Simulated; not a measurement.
Method: DFT PBE, scalar-relativistic, plane waves, PAW. All cells share a 420 eV cutoff and Γ-centred k meshes spaced at most about 0.3 Å⁻¹ (2π included). No spin polarisation.

These are static total energies at zero pressure.

Question: Order these relaxed structures of PbBrF by energy, lowest first, with the energy over the lowest of them.
1.

```
CELL_PARAMETERS angstrom
4.27984 0.00000 0.00000
-2.13992 3.70645 0.00000
0.00000 0.00000 4.55987
ATOMIC_POSITIONS crystal
Pb 0.00000 0.00000 0.50000
Br 0.33333 0.66667 0.00000
F 0.66667 0.33333 0.50000
```

2.

```
CELL_PARAMETERS angstrom
4.29680 0.00000 0.00000
0.00000 4.70767 0.00000
0.00000 0.00000 9.94271
ATOMIC_POSITIONS crystal
Pb 0.50000 0.00000 0.13348
Pb 0.00000 0.50000 0.86652
Br 0.00000 0.00000 0.33103
Br 0.50000 0.50000 0.66897
F 0.00000 0.00000 0.95501
F 0.50000 0.50000 0.04499
```

3.

```
CELL_PARAMETERS angstrom
-2.29489 4.11822 4.47823
2.29489 -4.11822 4.47823
2.29489 4.11822 -4.47823
ATOMIC_POSITIONS crystal
Pb 0.73450 0.23450 0.50000
Pb 0.26550 0.76550 0.50000
Br 0.24731 0.00000 0.24731
Br 0.75269 0.00000 0.75269
F 0.31408 0.31408 0.00000
F 0.68592 0.68592 0.00000
```

Answer: 1 (0 meV/atom), 2 (27 meV/atom), 3 (88 meV/atom). Forms: cell 1 P-6m2; cell 2 Pmmn; cell 3 Immm. Counting Br or F atoms around Pb (for each partner element, those within 1.25 times its shortest distance or 1.15 times the sum of covalent radii, where it is the nearest in units of that sum or under 1.3; a plus sign parts groups by distance over the sum of covalent radii; the shortest distance is added where it exceeds 1.18 times the sum of covalent radii): cell 1 has Pb 9 from 2.5 Å; cell 2 has Pb 2+4; cell 3 has Pb 4. All come from invented guesses. The lowest form computed isn't among them: it has space group P4/nmm (No. 129), 24.2 Å³/atom, is reached from a cell as deposited in COD and lies 63 meV/atom below the best shown.

Weakly bound directions are ill-defined at this level, which has no dispersion term (Pmmn, Immm), and this can change margins and order among such cells. Spin–orbit coupling, which can matter for Pb, is left out. Cells relaxed within their symmetry can be saddle points. Some candidate types were left out of the draw beforehand, so a known form may be missing.
